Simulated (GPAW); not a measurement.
# InAs (P6_3mc) in GPAW: relaxation of cell and atoms with mBEEF

Aim: the relaxation of cell and atoms of InAs with mBEEF.

All numbers are computed with GPAW 26.7.0; they aren't measurements. Logs are shortened: lines on timing, memory, paths and dates and some standing lists are left out, and cuts for length are marked. The log counts tension as positive stress, the text compression.

**1. The structure**

The structure is hexagonal, space group P6_3mc (No. 186). The conventional cell has a = 4.311 Å, b = 4.311 Å, c = 7.089 Å, α = 90.00°, β = 90.00°, γ = 120.00°. In (site symmetry 3m) is surrounded by 4 As at 2.64 to 2.65 Å. As (site symmetry 3m) has 4 In at 2.64 to 2.65 Å as nearest neighbours.

Measurements of this composition are mostly on another form, of space group No. 216.

**2. Relaxation of cell and atoms, mBEEF, target pressure 5 GPa, at which the enthalpy is minimised**

The input, run.py:

```python
from ase.filters import FrechetCellFilter
from ase.io import read, write
from ase.optimize import FIRE
from ase.units import GPa
from gpaw import GPAW, PW

atoms = read('InAs.cif')

calc = GPAW(mode=PW(600),
            xc='mBEEF',
            kpts={'size': (5, 5, 3), 'gamma': True},
            occupations={'name': 'fermi-dirac', 'width': 0.05},
            nbands=31,
            convergence={'density': 1e-06, 'energy': 1e-06, 'eigenstates': 1e-10},
            maxiter=150,
            txt='gpaw.txt')
atoms.calc = calc
opt = FIRE(FrechetCellFilter(atoms, scalar_pressure=5 * GPa), trajectory='relax.traj', logfile='-')
done = opt.run(fmax=0.02, steps=40)
calc.write('gs.gpw')
write('result.traj', atoms)
print('Converged:', done)
print('Cell:', atoms.cell.cellpar().round(4))
print('Volume:', round(atoms.get_volume(), 4))
print(atoms.get_scaled_positions().round(5))
```

The input, InAs.cif:

```cif
data_InAs
_cell_length_a 4.31139970
_cell_length_b 4.31139970
_cell_length_c 7.08878558
_cell_angle_alpha 90.00000000
_cell_angle_beta 90.00000000
_cell_angle_gamma 120.00000000
_space_group_name_H-M_alt 'P6_3mc'
_space_group_name_Hall 'P 6c -2c'
_space_group_IT_number 186
loop_
_space_group_symop_operation_xyz
'x,y,z'
'x-y,x,z+1/2'
'-y,x-y,z'
'-x,-y,z+1/2'
'-x+y,-x,z'
'y,-x+y,z+1/2'
'y,x,z+1/2'
'x,x-y,z'
'x-y,-y,z+1/2'
'-y,-x,z'
'-x,-x+y,z+1/2'
'-x+y,y,z'
loop_
_atom_site_label
_atom_site_type_symbol
_atom_site_symmetry_multiplicity
_atom_site_Wyckoff_symbol
_atom_site_fract_x
_atom_site_fract_y
_atom_site_fract_z
_atom_site_occupancy
In1 In 2 b 0.3333333333 0.6666666667 0.0005881400 1
As1 As 2 b 0.3333333333 0.6666666667 0.3749118600 1
```

Potentials or basis: GPAW PAW data sets (gpaw-data 1.2.1), pw.

Launch:

```bash
$ OMP_NUM_THREADS=1 python run.py
```

gpaw.txt:

```text
__  _  _
 | _ |_)|_||  |
 |__||  | ||/\| - 26.7.0

Input parameters:
  mode=PW(ecut=600.0),
  convergence={'density': 1e-06, 'energy': 1e-06, 'eigenstates': 1e-10},
  kpts=MonkhorstPack(size=(5, 5, 3), gamma=True),
  maxiter=150,
  nbands=31,
  occupations=Occupations(name='fermi-dirac', width=0.05),
  xc=XC(name='mBEEF')

Diagonalizing LCAO Hamiltonian
Converting LCAO to pw mode

            As

        As  In

        In

Atoms  # Å, Bohr magnetons
|   | symbol |         x |        y |        z |    initial magnetic moments |
|---|--------|-----------|----------|----------|-----------------------------|
| 0 |     In | -0.000000 | 2.489188 | 0.004169 | ( 0.0000,  0.0000,  0.0000) |
| 1 |     In |  2.155700 | 1.244594 | 3.548562 | ( 0.0000,  0.0000,  0.0000) |
| 2 |     As | -0.000000 | 2.489188 | 2.657670 | ( 0.0000,  0.0000,  0.0000) |
| 3 |     As |  2.155700 | 1.244594 | 6.202063 | ( 0.0000,  0.0000,  0.0000) |

Unit cell  # Å
| periodic |         x |        y |        z |  lengths |     angles |
|----------|-----------|----------|----------|----------|------------|
|      yes |  4.311400 | 0.000000 | 0.000000 | 4.311400 |  90.000000 |
|      yes | -2.155700 | 3.733782 | 0.000000 | 4.311400 |  90.000000 |
|      yes |  0.000000 | 0.000000 | 7.088786 | 7.088786 | 120.000000 |

Number of symmetries: 6
Symmetry operations  # r_c * U_cc + t_c -> r_c
|   | kind |            matrix            |
|---|------|------------------------------|
| 0 |  σ   |  1, 1, 0,  0,-1, 0,  0, 0, 1 |
| 1 |  E   |  1, 0, 0,  0, 1, 0,  0, 0, 1 |
| 2 |  C3  |  0, 1, 0, -1,-1, 0,  0, 0, 1 |
| 3 |  σ   |  0,-1, 0, -1, 0, 0,  0, 0, 1 |
| 4 |  σ   | -1, 0, 0,  1, 1, 0,  0, 0, 1 |
| 5 |  C3  | -1,-1, 0,  1, 0, 0,  0, 0, 1 |
[... 194 lines left out ...]
Gap: 0.074 eV
Transition (v -> c):
  (s=0, k=0, n=17, [0.00, 0.00, 0.00]) -> (s=0, k=0, n=18, [0.00, 0.00, 0.00])
No difference between direct/indirect transitions

Stress tensor  # eV/Ang^3
|         x |         y |        z |
|-----------|-----------|----------|
| -0.000847 |  0.000000 | 0.000000 |
| -0.000000 | -0.000847 | 0.000000 |
|  0.000000 |  0.000000 | 0.000243 |

Forces  # eV/Ang
|        x |        y |        z |
[... 524 lines left out ...]
|      yes |  4.259324 | 0.000000 | -0.000000 | 4.259324 |  90.000000 |
|      yes | -2.129662 | 3.688683 |  0.000000 | 4.259324 |  90.000000 |
|      yes | -0.000000 | 0.000000 |  6.999935 | 6.999935 | 120.000000 |

Number of symmetries: 6
Symmetry operations  # r_c * U_cc + t_c -> r_c
|   | kind |            matrix            |
|---|------|------------------------------|
| 0 |  σ   |  1, 1, 0,  0,-1, 0,  0, 0, 1 |
| 1 |  E   |  1, 0, 0,  0, 1, 0,  0, 0, 1 |
| 2 |  C3  |  0, 1, 0, -1,-1, 0,  0, 0, 1 |
| 3 |  σ   |  0,-1, 0, -1, 0, 0,  0, 0, 1 |
| 4 |  σ   | -1, 0, 0,  1, 1, 0,  0, 0, 1 |
| 5 |  C3  | -1,-1, 0,  1, 0, 0,  0, 0, 1 |
[... 201 lines left out ...]
Stress tensor  # eV/Ang^3
|         x |         y |         z |
|-----------|-----------|-----------|
| -0.014166 | -0.000000 | -0.000000 |
|  0.000000 | -0.014166 |  0.000000 |
| -0.000000 |  0.000000 | -0.013338 |

Forces  # eV/Ang
|        x |       y |        z |
|----------|---------|----------|
|  0.00000 | 0.00000 |  0.00337 |  # In   0
| -0.00000 | 0.00000 |  0.00342 |  # In   1
| -0.00000 | 0.00000 | -0.00206 |  # As   2
| -0.00000 | 0.00000 | -0.00210 |  # As   3

Interpolating wave functions to new cell
[... 508 lines left out ...]
Atoms  # Å, Bohr magnetons
|   | symbol |         x |        y |        z |    initial magnetic moments |
|---|--------|-----------|----------|----------|-----------------------------|
| 0 |     In | -0.000000 | 2.423745 | 0.004948 | ( 0.0000,  0.0000,  0.0000) |
| 1 |     In |  2.099025 | 1.211873 | 3.452412 | ( 0.0000,  0.0000,  0.0000) |
| 2 |     As | -0.000000 | 2.423745 | 2.584260 | ( 0.0000,  0.0000,  0.0000) |
| 3 |     As |  2.099025 | 1.211873 | 6.031714 | ( 0.0000,  0.0000,  0.0000) |

Unit cell  # Å
| periodic |         x |         y |        z |  lengths |     angles |
|----------|-----------|-----------|----------|----------|------------|
|      yes |  4.198050 | -0.000000 | 0.000000 | 4.198050 |  90.000000 |
|      yes | -2.099025 |  3.635618 | 0.000000 | 4.198050 |  90.000000 |
|      yes | -0.000000 |  0.000000 | 6.894917 | 6.894917 | 120.000000 |

Number of symmetries: 6
Symmetry operations  # r_c * U_cc + t_c -> r_c
|   | kind |            matrix            |
|---|------|------------------------------|
| 0 |  σ   |  1, 1, 0,  0,-1, 0,  0, 0, 1 |
| 1 |  E   |  1, 0, 0,  0, 1, 0,  0, 0, 1 |
| 2 |  C3  |  0, 1, 0, -1,-1, 0,  0, 0, 1 |
| 3 |  σ   |  0,-1, 0, -1, 0, 0,  0, 0, 1 |
| 4 |  σ   | -1, 0, 0,  1, 1, 0,  0, 0, 1 |
| 5 |  C3  | -1,-1, 0,  1, 0, 0,  0, 0, 1 |
[... 224 lines left out ...]
Atoms  # Å, Bohr magnetons
|   | symbol |         x |        y |        z |    initial magnetic moments |
|---|--------|-----------|----------|----------|-----------------------------|
| 0 |     In | -0.000000 | 2.423940 | 0.004946 | ( 0.0000,  0.0000,  0.0000) |
| 1 |     In |  2.099194 | 1.211970 | 3.452686 | ( 0.0000,  0.0000,  0.0000) |
| 2 |     As | -0.000000 | 2.423940 | 2.584475 | ( 0.0000,  0.0000,  0.0000) |
| 3 |     As |  2.099194 | 1.211970 | 6.032207 | ( 0.0000,  0.0000,  0.0000) |

Unit cell  # Å
| periodic |         x |         y |        z |  lengths |     angles |
|----------|-----------|-----------|----------|----------|------------|
|      yes |  4.198388 | -0.000000 | 0.000000 | 4.198388 |  90.000000 |
|      yes | -2.099194 |  3.635911 | 0.000000 | 4.198388 |  90.000000 |
|      yes | -0.000000 |  0.000000 | 6.895472 | 6.895472 | 120.000000 |

Number of symmetries: 6
Symmetry operations  # r_c * U_cc + t_c -> r_c
|   | kind |            matrix            |
|---|------|------------------------------|
| 0 |  σ   |  1, 1, 0,  0,-1, 0,  0, 0, 1 |
| 1 |  E   |  1, 0, 0,  0, 1, 0,  0, 0, 1 |
| 2 |  C3  |  0, 1, 0, -1,-1, 0,  0, 0, 1 |
| 3 |  σ   |  0,-1, 0, -1, 0, 0,  0, 0, 1 |
| 4 |  σ   | -1, 0, 0,  1, 1, 0,  0, 0, 1 |
| 5 |  C3  | -1,-1, 0,  1, 0, 0,  0, 0, 1 |
[... 200 lines left out ...]
Stress tensor  # eV/Ang^3
|         x |         y |         z |
|-----------|-----------|-----------|
| -0.033505 |  0.000000 |  0.000000 |
|  0.000000 | -0.033505 |  0.000000 |
|  0.000000 |  0.000000 | -0.033499 |

Forces  # eV/Ang
|        x |       y |        z |
|----------|---------|----------|
| -0.00000 | 0.00000 | -0.00050 |  # In   0
| -0.00000 | 0.00000 | -0.00055 |  # In   1
|  0.00000 | 0.00000 |  0.00154 |  # As   2
| -0.00000 | 0.00000 |  0.00159 |  # As   3

Interpolating wave functions to new cell
[... 1478 lines left out ...]
Stress tensor  # eV/Ang^3
|         x |         y |         z |
|-----------|-----------|-----------|
| -0.031800 |  0.000000 |  0.000000 |
|  0.000000 | -0.031800 |  0.000000 |
|  0.000000 |  0.000000 | -0.031740 |

Forces  # eV/Ang
|        x |        y |       z |
|----------|----------|---------|
|  0.00000 |  0.00000 | 0.00004 |  # In   0
| -0.00000 | -0.00000 | 0.00003 |  # In   1
|  0.00000 |  0.00000 | 0.00103 |  # As   2
| -0.00000 |  0.00000 | 0.00104 |  # As   3

# Writing to gs.gpw (mode='')
```

Wall time 22 min (1 thread of Arm Neoverse V2, shared host); peak memory 1.9 GiB.

Results:

| Item | Value |
| --- | --- |
| Free energy | -426.8882 eV |
| Relaxed volume | 26.41 Å³/atom |
| Relaxed cell | a = 4.203 Å, b = 4.203 Å, c = 6.904 Å, α = 90.00°, β = 90.00°, γ = 120.00° |
| Space group after relaxing (to 0.05 Å) | P6_3mc (No. 186) |
| Energy change on relaxing (the enthalpy is what falls) | +32.0 meV/atom |
| Ionic steps | 14 |
| Pressure after relaxing | 5.1 GPa |
| Band gap on the k mesh | 0.48 eV, direct |

The path:
| step | energy change (eV) | largest force (eV/Å) | pressure (GPa) | volume (Å³) |
| --- | --- | --- | --- | --- |
| 1 | 0.0000 | 0.0075 | 0.08 | 114.11 |
| 2 | 0.0014 | 0.0078 | 0.43 | 113.37 |
| 3 | 0.0084 | 0.0055 | 1.14 | 111.94 |
| 4 | 0.0290 | 0.0034 | 2.23 | 109.98 |
| 5 | 0.0720 | 0.0017 | 3.67 | 107.66 |
| 6 | 0.1414 | 0.0016 | 5.40 | 105.22 |
| 7 | 0.1410 | 0.0016 | 5.39 | 105.23 |
| 8 | 0.1401 | 0.0016 | 5.37 | 105.26 |
| 9 | 0.1389 | 0.0015 | 5.34 | 105.30 |
| 10 | 0.1373 | 0.0014 | 5.30 | 105.34 |
| 11 | 0.1353 | 0.0013 | 5.26 | 105.40 |
| 12 | 0.1331 | 0.0012 | 5.21 | 105.47 |
| 13 | 0.1307 | 0.0011 | 5.16 | 105.54 |
| 14 | 0.1279 | 0.0010 | 5.09 | 105.63 |

Final structure:
```yaml
crystal:
  lattice:
    - [4.20334, 0.00000, 0.00000]
    - [-2.10167, 3.64020, 0.00000]
    - [0.00000, 0.00000, 6.90353]
  atoms:
    - { symbol: In, position: [0.33333, 0.66667, 0.00071] }
    - { symbol: In, position: [0.66667, 0.33333, 0.50071] }
    - { symbol: As, position: [0.33333, 0.66667, 0.37483] }
    - { symbol: As, position: [0.66667, 0.33333, 0.87483] }
```

Levels at points of the mesh, in eV from the valence-band top:
| k point | band 14 | band 15 | band 16 | band 17 | band 18 | band 19 | band 20 | band 21 | band 22 | band 23 |
| --- | --- | --- | --- | --- | --- | --- | --- | --- | --- | --- |
| (0.00, 0.00, 0.00) | -1.16 | -1.16 | -0.13 | 0.00 | 0.00 | 0.48 | 1.20 | 4.03 | 4.03 | 4.38 |

Caveat: the real-space grid changes only in steps as the cell moves; the PAW data sets were made with another functional, which shifts forces and pressure a little; spin-orbit coupling is left out, which moves the levels of the heavy elements.
